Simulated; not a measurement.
# TiNi under changes of volume

One of the cells (13.340 Å³/atom); the others are scaled copies at fixed shape and fractional positions:

```
Ni Ti
1.0
     2.98807    0.00000    0.00000
     0.00000    2.98807    0.00000
     0.00000    0.00000    2.98807
Ni Ti
1 1
Direct
  0.00000 0.00000 0.00000
  0.50000 0.50000 0.50000
```

The cell comes from a database or a generator and needn't be the stable form of this composition.

- Program: an electronic-structure code
- Functional: PBE
- Potentials or basis: all-electron LAPW, scalar-relativistic
- Cutoff: 301 eV (chosen from the basis error)
- Basis error allowed: 0.0005 eV/atom
- k mesh: 9 × 9 × 9
- Occupations: fermi-dirac, width 0.05 eV
- Spin: collinear spin, ferromagnetic start
- Starting moments: [1.0, 1.0] μB

| volume (Å³/atom) | energy over the lowest point (meV/atom) | pressure (GPa) |
| --- | --- | --- |
| 12.539 | ? | ? |
| 12.806 | 27.86 | 11.5 |
| 13.073 | 12.32 | 7.4 |
| 13.340 | 3.24 | 3.7 |
| 13.606 | 0.00 | 0.4 |
| 13.873 | 2.01 | -2.6 |
| 14.140 | 8.77 | -5.3 |

**Question.** What does the run at 12.539 Å³/atom give?

**Answer.** Energy over the lowest point 50.57 meV/atom; pressure 16.0 GPa.

Worked out: A Birch-Murnaghan fit of order 3 (a polynomial in V^(-2/3)) to the other rows has its minimum at 13.63 Å³/atom with B0 = V·E''(V) = 160 GPa and B' = 4.2. It gives 50.58 meV/atom at 12.539 Å³/atom, against the run's 50.57, and -dE/dV = 15.9 GPa, against 16.0.

Energies are extrapolated to zero smearing.

Caveats: the starting moments weren't kept.

The runs don't all hold the same shells in valence.

Time and hardware: 7 timed runs behind this (PBE single point; inputs of 2 atoms) needed 18 to 20 s of wall time each (median 18 s), on 2 threads of Arm Neoverse V1. Launch command: `dft run input.yaml --threads 2 --pin off --max-ram 5120MiB --backend cpu --events-out ev --progress --plain --runs-dir out`. The hosts were shared, so the times are rough. The program was a development build.
